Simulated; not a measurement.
How far is PAW off for TaN?

```
Ta N
1.0
     2.93994    0.00000    0.00000
    -1.46997    2.54606    0.00000
     0.00000    0.00000    2.89018
Ta N
1 1
Direct
  0.00000 0.00000 0.50000
  0.66667 0.33333 0.00000
```

Atoms are numbered in the order listed.

Structure from Materials Project entry mp-1459 (possibly hypothetical), not relaxed further.

No spin–orbit coupling, which matters for the heavy atoms here.

All numbers are computed: DFT, r2SCAN, PAW with the program's default frozen-core files, scalar-relativistic; DFT, r2SCAN, all-electron PAW with datasets made for the crystal, scalar-relativistic; DFT, r2SCAN, all-electron LAPW, scalar-relativistic.

For PAW: a Γ-centred 13×13×11 k mesh, Fermi–Dirac smearing of 0.05 eV, cutoff 500 eV, no spin polarisation; the PAW files were made with PBE, and the program remakes their frozen cores for this functional. The crystal-made all-electron datasets (AE datasets) take a cutoff of 460 eV at this cell. LAPW targets a basis error of 1 meV/atom. The runs share mesh, smearing and spin set-up. Plane-wave (PAW) pressures include the program's estimate of the Pulay term.

Stress and pressure are positive in compression.

Spin–orbit coupling is left out, which moves gradients at and beside heavy atoms by some per cent and at worst by a factor of two.

In a metal, gradients converge slowly with the k mesh: the values move by tens of per cent from one mesh to another, at times in sign, so only the comparison on one mesh counts.

Levels count from the Fermi level.

```json
{"quantity": "pressure (GPa)", "PAW": "-1.64", "AE datasets": "-1.52", "LAPW": "-1.53"}
{"quantity": "stress xx (GPa)", "PAW": "-1.46", "AE datasets": "-1.33", "LAPW": "-1.33"}
{"quantity": "stress zz (GPa)", "PAW": "-2.01", "AE datasets": "-1.90", "LAPW": "-1.92"}
{"quantity": "highest filled level at L (eV)", "PAW": "-0.547", "AE datasets": "-0.542", "LAPW": "-0.542"}
{"quantity": "lowest empty level at L (eV)", "PAW": "4.412", "AE datasets": "4.422", "LAPW": "4.422"}
{"quantity": "highest filled level at Γ (eV)", "PAW": "-3.182", "AE datasets": "-3.173", "LAPW": "-3.173"}
{"quantity": "lowest empty level at Γ (eV)", "PAW": "2.428", "AE datasets": "2.441", "LAPW": "2.441"}
{"quantity": "field gradient Vzz at Ta1 (10²¹ V/m²)", "PAW": "4.34", "AE datasets": "4.63", "LAPW": "–"}
```

PAW's pressure differs from the LAPW value by -0.11 GPa.

Run times: 3 timed runs behind this (inputs of 2 atoms) took 51 s to 2.5 min of wall time each, on one thread (processor not recorded). The program was a development build.
